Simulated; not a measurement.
Barrier of one jump, Li in C

Computed with an electronic-structure code, DFT PBE+D3(BJ), scalar-relativistic, plane waves, PAW. Settings: 420 eV cutoff, 2×2×2 k-mesh, shifted by half a step, Gaussian smearing of 0.02 eV, no spin polarisation.

In a supercell of 32 host sites, interstitial Li hops to an equivalent place, moving 1.44 Å between the relaxed ends. Climbing-image nudged elastic band at fixed cell with images 0 (start) to 6 (end), the path measured over all atoms, converged to 0.05 eV/Å; the order of the saddle wasn't checked, and the small cell leaves errors of about a tenth of an eV.

Command:

```bash
dft run input.yaml --threads 4 --pin off --max-ram 10240MiB --backend cpu --events-out ev --progress --plain --runs-dir out
```

Input:

```yaml
crystal:
  lattice:
    - [5.6709571532, 0.0, -3.4026574365]
    - [-2.8677434801, -4.9298468452, -3.3594911937]
    - [-2.8677434801, 4.9298468452, -3.3594911937]
  atoms:
    - { symbol: C, position: [0.4159651207, 0.0415194132, 0.5412552452] }
    - { symbol: C, position: [0.6545339001, 0.7815572801, 0.5295850896] }
    - { symbol: C, position: [0.9063013989, 0.5298247135, 0.5296718821] }
    - { symbol: C, position: [0.4166589658, 0.2919426786, 0.2916603381] }
    - { symbol: C, position: [0.1665137288, 0.2909912769, 0.5412683086] }
    - { symbol: C, position: [0.666214788, 0.0414981251, 0.290921557] }
    - { symbol: C, position: [0.9167167784, 0.7915941147, 0.2916346049] }
    - { symbol: C, position: [0.4162628978, 0.5415021626, 0.0416225989] }
    - { symbol: C, position: [0.1665985078, 0.5414785438, 0.2912487363] }
    - { symbol: C, position: [0.6662460056, 0.2909605157, 0.0415187703] }
    - { symbol: C, position: [0.9275303272, 0.0534015538, 0.0532609901] }
    - { symbol: C, position: [0.4166923727, 0.7916630891, 0.7917704075] }
    - { symbol: C, position: [0.1783788799, 0.8029058463, 0.0533772952] }
    - { symbol: C, position: [0.6546521389, 0.5298551136, 0.7813669441] }
    - { symbol: C, position: [0.916513266, 0.2917448231, 0.7914987703] }
    - { symbol: C, position: [0.178304776, 0.0534510709, 0.8025485111] }
    - { symbol: C, position: [0.5788042305, 0.9537589955, 0.4538058155] }
    - { symbol: C, position: [0.8231287279, 0.6978166519, 0.4464649361] }
    - { symbol: C, position: [0.079246217, 0.4538051137, 0.4538632395] }
    - { symbol: C, position: [0.5837886507, 0.2087954454, 0.2089771807] }
    - { symbol: C, position: [0.3340232985, 0.2088226796, 0.4587716349] }
    - { symbol: C, position: [0.837188335, 0.9627198819, 0.2128491719] }
    - { symbol: C, position: [0.087958277, 0.7121471627, 0.2130519753] }
    - { symbol: C, position: [0.5788696229, 0.4538147714, 0.9542528609] }
    - { symbol: C, position: [0.3343144357, 0.4585015921, 0.2092892268] }
    - { symbol: C, position: [0.8372476554, 0.212553956, 0.9627771562] }
    - { symbol: C, position: [0.1025387513, 0.9770358018, 0.9774885768] }
    - { symbol: C, position: [0.5715017388, 0.6978732306, 0.6981720516] }
    - { symbol: C, position: [0.3381310967, 0.7121686882, 0.9629735256] }
    - { symbol: C, position: [0.8230808139, 0.4460698861, 0.6980697452] }
    - { symbol: C, position: [0.0878100752, 0.2125813302, 0.7122352001] }
    - { symbol: C, position: [0.3379535302, 0.9627687556, 0.7121998917] }
    - { symbol: Li, position: [0.9043904621, 0.7779728655, 0.7787032928] }
basis:
  ecutwfc: 420
  xc_grid: 2
kpoints:
  mp_grid: { grid: [2, 2, 2], shift: [0.5, 0.5, 0.5] }
hamiltonian:
  xc: pbe
  dispersion: d3bj
scf:
  occupations: { method: gaussian, width: 0.02 }
output:
  forces: true
neb:
  images: 5
  f_tol: 0.05
  max_iterations: 70
  order_check: false
  final_atoms:
    - { symbol: C, position: [0.4211303771, 0.0461852286, 0.5457471391] }
    - { symbol: C, position: [0.6618689033, 0.7878313118, 0.5370264744] }
    - { symbol: C, position: [0.8974612487, 0.5229641982, 0.5225114232] }
    - { symbol: C, position: [0.4162113493, 0.2912045546, 0.2910228193] }
    - { symbol: C, position: [0.1627523446, 0.287446044, 0.5372228438] }
    - { symbol: C, position: [0.6656855643, 0.0414984079, 0.2907107732] }
    - { symbol: C, position: [0.912041723, 0.7878528373, 0.2869480247] }
    - { symbol: C, position: [0.4211957695, 0.5462410045, 0.0461941845] }
    - { symbol: C, position: [0.162811665, 0.5372801181, 0.2871508281] }
    - { symbol: C, position: [0.6659767015, 0.2911773204, 0.0412283651] }
    - { symbol: C, position: [0.920753783, 0.0461948863, 0.0461367605] }
    - { symbol: C, position: [0.4284982612, 0.8021267694, 0.8018279484] }
    - { symbol: C, position: [0.1768712721, 0.8021833481, 0.0535350639] }
    - { symbol: C, position: [0.6620464698, 0.5372312444, 0.7878001083] }
    - { symbol: C, position: [0.9121899248, 0.2874186698, 0.7877647999] }
    - { symbol: C, position: [0.1769191861, 0.0539301139, 0.8019302548] }
    - { symbol: C, position: [0.5837371022, 0.9584978374, 0.4583774011] }
    - { symbol: C, position: [0.8216211201, 0.6970941537, 0.4466227048] }
    - { symbol: C, position: [0.0724696728, 0.4465984462, 0.4467390099] }
    - { symbol: C, position: [0.5833410342, 0.2080573214, 0.2083396619] }
    - { symbol: C, position: [0.3337539944, 0.2090394843, 0.4584812297] }
    - { symbol: C, position: [0.8334014922, 0.9585214562, 0.2087512637] }
    - { symbol: C, position: [0.0832832216, 0.7084058853, 0.2083653951] }
    - { symbol: C, position: [0.5840348793, 0.4584805868, 0.9587447548] }
    - { symbol: C, position: [0.333785212, 0.4585018749, 0.209078443] }
    - { symbol: C, position: [0.8334862712, 0.2090087231, 0.9587316914] }
    - { symbol: C, position: [0.0936986011, 0.9701752865, 0.9703281179] }
    - { symbol: C, position: [0.5833076273, 0.7083369109, 0.7082295925] }
    - { symbol: C, position: [0.3454660999, 0.7184427199, 0.9704149104] }
    - { symbol: C, position: [0.821695224, 0.4465489291, 0.6974514889] }
    - { symbol: C, position: [0.083486734, 0.2082551769, 0.7085012297] }
    - { symbol: C, position: [0.3453478611, 0.9701448864, 0.7186330559] }
    - { symbol: Li, position: [1.0956095379, 0.7220271345, 0.7212967072] }
```

Course of the band:

| iteration | largest band force (eV/Å) | climbing image | energies over image 0 (eV) |
| --- | --- | --- | --- |
| 1 | 0.384 | 3 | 0.000 0.040 0.123 0.167 0.123 0.040 0.000 |
| 2 | 0.260 | 3 | 0.000 0.028 0.098 0.141 0.098 0.028 0.000 |
| 3 | 0.149 | 3 | 0.000 0.021 0.086 0.131 0.086 0.021 0.000 |
| 4 | 0.315 | 3 | 0.000 0.025 0.085 0.130 0.085 0.025 0.000 |
| 5 | 0.041 | 3 | 0.000 0.018 0.085 0.130 0.085 0.018 0.000 |

Final band:

| image | path (Å) | E − E(0) (eV) | Li x (Å) | Li y (Å) | Li z (Å) | force on Li (eV/Å) |
| --- | --- | --- | --- | --- | --- | --- |
| 0 | 0.00 | 0.000 | 0.665 | 0.004 | -8.307 | 0.00 |
| 1 | 0.25 | 0.018 | 0.882 | 0.000 | -8.318 | 0.18 |
| 2 | 0.50 | 0.085 | 1.126 | 0.000 | -8.367 | 0.29 |
| 3 | 0.75 | 0.130 | 1.369 | 0.000 | -8.442 | 0.00 |
| 4 | 1.00 | 0.085 | 1.613 | 0.000 | -8.516 | 0.29 |
| 5 | 1.26 | 0.018 | 1.857 | 0.000 | -8.566 | 0.18 |
| 6 | 1.50 | 0.000 | 2.074 | -0.004 | -8.577 | 0.00 |

Barrier 0.13 eV. It took 2.3 min on 4 threads of Arm Neoverse V1, on a shared host, peak memory 1.4 GiB.